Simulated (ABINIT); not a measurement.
# Al in ABINIT: work function with PBE

Aim: the work function of Al with PBE.

All numbers are computed with ABINIT 10.8.3 (patched build); they aren't measurements. Logs are shortened: lines on timing, memory, paths and dates and some standing lists are left out, and cuts for length are marked. The log counts tension as positive stress, the text compression.

### 1 The undisturbed slab

The cell holds a slab with vacuum, 7 atoms: a = 2.827 Å, b = 2.827 Å, c = 28.779 Å, α = 90.00°, β = 90.00°, γ = 120.00°.

The slab is cut from a database's or a generator's crystal, which needn't be the stable form of the element.

### 2 Work function, PBE

run.abi reads:

```
# Pseudopotentials
pp_dirpath "./"
pseudos "Al.GGA_PBE-JTH.xml"

# Structure
acell 3*1.0 Angstrom
rprim
     2.8270770300     0.0000000000     0.0000000000
    -1.4135385100     2.4483205200     0.0000000000
     0.0000000000     0.0000000000    28.7789896200
ntypat 1
znucl 13
natom 7
typat 1 1 1 1 1 1 1
xcart
     0.0000000063     3.0844368012    13.7238130379
     0.0000000000     0.0000000000    18.1910761575
     2.6712006898     1.5422184006    22.6665502351
     0.0000000000     0.0000000000    27.1922042626
     0.0000000063     3.0844368012    31.7178582901
     0.0000000000     0.0000000000    36.1933323678
     2.6712006898     1.5422184006    40.6605954874
chkprim 0
chksymtnons 0
tolsym 1.0e-6

# Plane-wave basis
ecut 15.0
pawecutdg 30.0
pawxcdev 0

# k points
kptopt 1
ngkpt 11 11 1
nshiftk 1
shiftk 0.0 0.0 0.0

# Exchange and correlation
ixc 11

# Bands and occupations
nband 15
occopt 3
tsmear 0.00183747

# SCF cycle
nstep 120
tolvrs 1.0e-9

# Output
iomode 3
prtwf 0
prteig 0
prtebands 0
enunit 2
prtden 1
prtvha 1
prtvclmb 1
prtpot 1
```

Potentials or basis: JTH PAW PBE v2.0.

The run is started by

```console
$ mpirun --bind-to none -np 4 abinit run.abi > log 2>&1
```

run.abo:

```text
.Version 10.8.3 of ABINIT
 Symmetries : space group P-3 m 1 (#164); Bravais hP (primitive hexag.)
================================================================================
 Values of the parameters that define the memory need of the present run
     intxc =       0    ionmov =       0      iscf =      17    lmnmax =       8
     lnmax =       4     mgfft =     192  mpssoang =       2    mqgrid =   13410
     natom =       7  nloc_mem =       2    nspden =       1   nspinor =       1
    nsppol =       1      nsym =      12    n1xccc =       1    ntypat =       1
    occopt =       3   xclevel =       2
       mpw =        3767          nfft =       76800          nkpt =          16
Pmy_natom=         2
 PAW method is used; the additional fine FFT grid is defined by:
   mgfftf=       270    nfftf =    243000
================================================================================
================================================================================

--------------------------------------------------------------------------------
------------- Echo of variables that govern the present computation ------------
--------------------------------------------------------------------------------
 -outvars: echo values of preprocessed input variables --------
            acell      1.8897261259E+00  1.8897261259E+00  1.8897261259E+00 Bohr
              amu      2.69815390E+01
          chkprim           0
      chksymtnons           0
             ecut      1.50000000E+01 Hartree
           enunit           2
              ixc          11
         kptrlatt       11    0    0      0   11    0      0    0    1
          kptrlen      5.87664144E+01
            natom           7
            nband          15
            ngfft          20      20     192
          ngfftdg          30      30     270
             nkpt          16
            nstep         120
             nsym          12
           ntypat           1
           occopt           3
        pawecutdg      3.00000000E+01 Hartree
         pawxcdev           0
        prtebands           0
           prteig           0
           prtpot           1
         prtvclmb           1
           prtvha           1
            prtwf           0
            rprim      2.8270770300E+00  0.0000000000E+00  0.0000000000E+00
                      -1.4135385100E+00  2.4483205200E+00  0.0000000000E+00
                       0.0000000000E+00  0.0000000000E+00  2.8778989620E+01
          spgroup         164
           tolsym      1.00000000E-06
           tolvrs      1.00000000E-09
           tsmear      1.83747000E-03 Hartree
            typat      1  1  1  1  1  1  1
           useylm           1
           xangst      3.3333334866E-09  1.6322136800E+00  7.2623291112E+00
                       7.8467150555E-17  1.3590909065E-16  9.6263029476E+00
                       1.4135385167E+00  8.1610684000E-01  1.1994621836E+01
                       7.8467150555E-17  1.3590909065E-16  1.4389494810E+01
                       3.3333334866E-09  1.6322136800E+00  1.6784367784E+01
                       7.8467150555E-17  1.3590909065E-16  1.9152686672E+01
                       1.4135385167E+00  8.1610684000E-01  2.1516660509E+01
            xcart      6.2990873760E-09  3.0844368342E+00  1.3723813056E+01
                       1.4828142443E-16  2.5683095935E-16  1.8191076176E+01
                       2.6712006649E+00  1.5422184171E+00  2.2666550254E+01
                       1.4828142443E-16  2.5683095935E-16  2.7192204281E+01
                       6.2990873760E-09  3.0844368342E+00  3.1717858309E+01
                       1.4828142443E-16  2.5683095935E-16  3.6193332386E+01
                       2.6712006649E+00  1.5422184171E+00  4.0660595506E+01
             xred      3.3333333333E-01  6.6666666667E-01  2.5234830017E-01
                       5.5511151231E-17  5.5511151231E-17  3.3449065011E-01
                       6.6666666667E-01  3.3333333333E-01  4.1678398006E-01
                       5.5511151231E-17  5.5511151231E-17  5.0000000000E-01
                       3.3333333333E-01  6.6666666667E-01  5.8321601994E-01
                       5.5511151231E-17  5.5511151231E-17  6.6550934989E-01
                       6.6666666667E-01  3.3333333333E-01  7.4765169983E-01
            znucl       13.00000

================================================================================

 chkinp: Checking input parameters for consistency.

================================================================================
== DATASET  1 ==================================================================

--- !DatasetInfo
iteration_state: {dtset: 1, }
dimensions: {natom: 7, nkpt: 16, mband: 15, nsppol: 1, nspinor: 1, nspden: 1, mpw: 3767, }
cutoff_energies: {ecut:  15.0, pawecutdg:  30.0, }
electrons: {nelect:   2.10000000E+01, charge:   0.00000000E+00, occopt:   3.00000000E+00, tsmear:   1.83747000E-03, }
[... 151 lines left out ...]
    7       0.000000000000      0.000000000000      0.000815993851

 cartesian coordinates (angstrom) at end:
    1      0.00000000333333     1.63221368000000     7.26232911117151
    2      0.00000000000000     0.00000000000000     9.62630294756753
    3      1.41353851666667     0.81610684000000    11.99462183584033
    4      0.00000000000000     0.00000000000000    14.38949481000000
    5      0.00000000333333     1.63221368000000    16.78436778415967
    6      0.00000000000000     0.00000000000000    19.15268667243248
    7      1.41353851666667     0.81610684000000    21.51666050882849

 cartesian forces (hartree/bohr) at end:
    1      0.00000000000000    -0.00000000000000     0.00001500418727
    2     -0.00000000000000     0.00000000000000    -0.00000519628418
    3     -0.00000000000000     0.00000000000000    -0.00002426177586
    4     -0.00000000000000     0.00000000000000    -0.00000000000000
    5      0.00000000000000    -0.00000000000000     0.00002426177586
    6     -0.00000000000000     0.00000000000000     0.00000519628418
    7     -0.00000000000000    -0.00000000000000    -0.00001500418727
 frms,max,avg= 8.9483213E-06 2.4261776E-05   0.000E+00  0.000E+00  0.000E+00 h/b

 cartesian forces (eV/Angstrom) at end:
    1      0.00000000000000    -0.00000000000000     0.00077154633087
    2     -0.00000000000000     0.00000000000000    -0.00026720367607
    3     -0.00000000000000     0.00000000000000    -0.00124759067645
    4     -0.00000000000000     0.00000000000000    -0.00000000000000
    5      0.00000000000000    -0.00000000000000     0.00124759067645
    6     -0.00000000000000     0.00000000000000     0.00026720367607
    7     -0.00000000000000    -0.00000000000000    -0.00077154633087
 frms,max,avg= 4.6014118E-04 1.2475907E-03   0.000E+00  0.000E+00  0.000E+00 e/A
 length scales=  1.889726125908  1.889726125908  1.889726125908 bohr
              =  1.000000000000  1.000000000000  1.000000000000 angstroms
 Fermi (or HOMO) energy (hartree) =   0.12674   Average Vxc (hartree)=  -0.23410
 Eigenvalues (hartree) for nkpt=  16  k points:
 kpt#   1, nband= 15, wtk=  0.00826, kpt=  0.0000  0.0000  0.0000 (reduced coord)
  -0.27820   -0.26613   -0.24376   -0.21417   -0.17659   -0.13054   -0.07882   -0.02081
   0.04223    0.10978    0.17599    0.23264    0.26006    0.29779    0.30318
      occupation numbers for kpt#   1
   2.00000    2.00000    2.00000    2.00000    2.00000    2.00000    2.00000    2.00000
   2.00000    1.99980    0.00000    0.00000    0.00000    0.00000    0.00000
 prteigrs : prtvol=0 or 1, do not print more k-points.

 Fermi (or HOMO) energy (eV) =   3.44879   Average Vxc (eV)=  -6.37020
 Eigenvalues (   eV  ) for nkpt=  16  k points:
 kpt#   1, nband= 15, wtk=  0.00826, kpt=  0.0000  0.0000  0.0000 (reduced coord)
  -7.57022   -7.24175   -6.63313   -5.82794   -4.80528   -3.55208   -2.14477   -0.56628
   1.14924    2.98735    4.78886    6.33051    7.07671    8.10329    8.24983
 prteigrs : prtvol=0 or 1, do not print more k-points.

--- !EnergyTerms
iteration_state     : {dtset: 1, }
comment             : Components of total free energy in Hartree
kinetic             :  5.68560167106457E+00
hartree             :  8.89628956316618E+01
xc                  : -7.42756239680389E+00
Ewald energy        :  7.38382238834938E+01
psp_core            : -3.99378568167498E-01
local_psp           : -1.79937321496844E+02
PAW spherical_terms :  4.57074372403434E+00
internal            : -1.47067975515607E+01
'-kT*entropy'       : -9.13230011096253E-04
total_energy        : -1.47077107815718E+01
total_energy_eV     : -4.00217198871530E+02
...

--- !EnergyTermsDC
iteration_state     : {dtset: 1, }
comment             : '"Double-counting" decomposition of free energy'
band_energy         : -6.52498489197891E-01
Ewald energy        :  7.38382238834938E+01
psp_core            : -3.99378568167498E-01
xc_dc               : -8.87610122722531E+01
PAW spherical_terms :  1.26783845032705E+00
internal            : -1.47068269957977E+01
'-kT*entropy'       : -9.13230011096253E-04
total_energy_dc     : -1.47077402258088E+01
total_energy_dc_eV  : -4.00218000090034E+02
...

--- !EnergyTermsWithPAWCore
iteration_state     : {dtset: 1, }
comment             : 'Components of total free energy, including PAW core contributions'
Total energy        : -1.69972784452312E+03
Total energy DC     : -1.69972787396736E+03
Total energy (eV)   : -4.62519508903675E+04
Total energy DC (eV): -4.62519516915860E+04
...

 Cartesian components of stress tensor (hartree/bohr^3)
  sigma(1 1)=  1.53283533E-05  sigma(3 2)=  0.00000000E+00
  sigma(2 2)=  1.53283518E-05  sigma(3 1)=  0.00000000E+00
  sigma(3 3)=  2.25113206E-06  sigma(2 1)=  5.75444296E-13

-Cartesian components of stress tensor (GPa)         [Pressure= -3.2273E-01 GPa]
- sigma(1 1)=  4.50975724E-01  sigma(3 2)=  0.00000000E+00
- sigma(2 2)=  4.50975680E-01  sigma(3 1)=  0.00000000E+00
- sigma(3 3)=  6.62305917E-02  sigma(2 1)=  1.69301557E-08

== END DATASET(S) ==============================================================
================================================================================

 -outvars: echo values of variables after computation  --------
            acell      1.8897261259E+00  1.8897261259E+00  1.8897261259E+00 Bohr
           etotal     -1.4707740226E+01
            fcart      1.8504515117E-27 -5.1838259782E-27  1.5004187272E-05
                      -6.6961864040E-28  2.3237840589E-27 -5.1962841831E-06
                      -1.6560460999E-28  3.4295560781E-27 -2.4261775865E-05
                      -9.7202705865E-28  2.0327914226E-27 -1.2100470675E-21
                       2.2536627360E-27 -4.4854436505E-27  2.4261775865E-05
                      -1.3248368799E-27  2.1782877418E-27  5.1962841831E-06
                      -9.7202705865E-28 -2.9514967258E-28 -1.5004187272E-05
            rprim      2.8270770300E+00  0.0000000000E+00  0.0000000000E+00
                      -1.4135385100E+00  2.4483205200E+00  0.0000000000E+00
                       0.0000000000E+00  0.0000000000E+00  2.8778989620E+01
           strten      1.5328353298E-05  1.5328351817E-05  2.2511320577E-06
                       0.0000000000E+00  0.0000000000E+00  5.7544429647E-13
           xangst      3.3333334866E-09  1.6322136800E+00  7.2623291112E+00
                       7.8467150555E-17  1.3590909065E-16  9.6263029476E+00
                       1.4135385167E+00  8.1610684000E-01  1.1994621836E+01
                       7.8467150555E-17  1.3590909065E-16  1.4389494810E+01
                       3.3333334866E-09  1.6322136800E+00  1.6784367784E+01
                       7.8467150555E-17  1.3590909065E-16  1.9152686672E+01
                       1.4135385167E+00  8.1610684000E-01  2.1516660509E+01
             xred      3.3333333333E-01  6.6666666667E-01  2.5234830017E-01
                       5.5511151231E-17  5.5511151231E-17  3.3449065011E-01
                       6.6666666667E-01  3.3333333333E-01  4.1678398006E-01
                       5.5511151231E-17  5.5511151231E-17  5.0000000000E-01
                       3.3333333333E-01  6.6666666667E-01  5.8321601994E-01
                       5.5511151231E-17  5.5511151231E-17  6.6550934989E-01
                       6.6666666667E-01  3.3333333333E-01  7.4765169983E-01
 Calculation completed.
```

Run time: 28 s. Hardware: 4 MPI ranks of Arm Neoverse V2, shared host; peak memory 0.56 GiB.

What came out:

```yaml
Free_energy: -400.2180 eV
Band_gap_on_the_k_mesh: none (metal or under the smearing width)
Valence_electrons_inside_the_program's_atomic_spheres: Al 0.73, 0.74, 0.75 (radii [1.0074] Å)
Work_function: 4.07 eV
```
